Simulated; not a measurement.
The system is LiO.

```
O Li
1.0
     2.67161    0.00000    0.00000
     0.00000    2.67161    0.00000
     0.00000    0.00000    2.13188
O Li
1 1
Direct
  0.50000 0.50000 0.50000
  0.00000 0.00000 0.00000
```

The cell comes from a database or a generator and needn't be the stable form of this composition.

Base run:

| Quantity | Value |
| --- | --- |
| Program | unnamed code |
| Functional | LDA |
| Potentials or basis | built-in PAW |
| Cutoff | 420 eV (not typed: the program's choice for these potentials) |
| k mesh | 10 × 10 × 12 |
| Occupations | fermi-dirac, width 0.05 eV |
| Spin | no spin polarisation |

Its results: band gap on the k mesh none (metal or under the smearing width); pressure -10.9 GPa.

Problem. After a change of settings the same cell gave: band gap on the k mesh none (metal or under the smearing width); pressure -5.6 GPa. Which change was it?
A. functional from LDA to RPBE
B. functional from LDA to BLYP
C. functional from LDA to PBEsol
D. functional from LDA to revPBE

Solution. C.

PBEsol binds less tightly than LDA, so the same cell stands under more pressure.

Caveats: an odd number of electrons without spin polarisation forces a metal; a magnetic or distorted state may lie lower; the PAW data sets come from PBE, with cores solved anew for the run's functional, which leaves a small shift of forces and pressure.

Runs at the PBE level aren't shown here.

Cost: 6 timed runs behind this (inputs of 2 atoms) took 0.72 to 1.3 s of wall time each (median 0.83 s), on 2 threads of Intel Xeon 6975P-C (Granite Rapids). Among them: LDA band structure, 0.72 s; PBEsol band structure, 0.76 s; BLYP band structure, 0.77 s; RPBE band structure, 0.9 s; revPBE band structure, 0.92 s. This isn't a like-for-like benchmark. The hosts were shared, and the program was a development build.
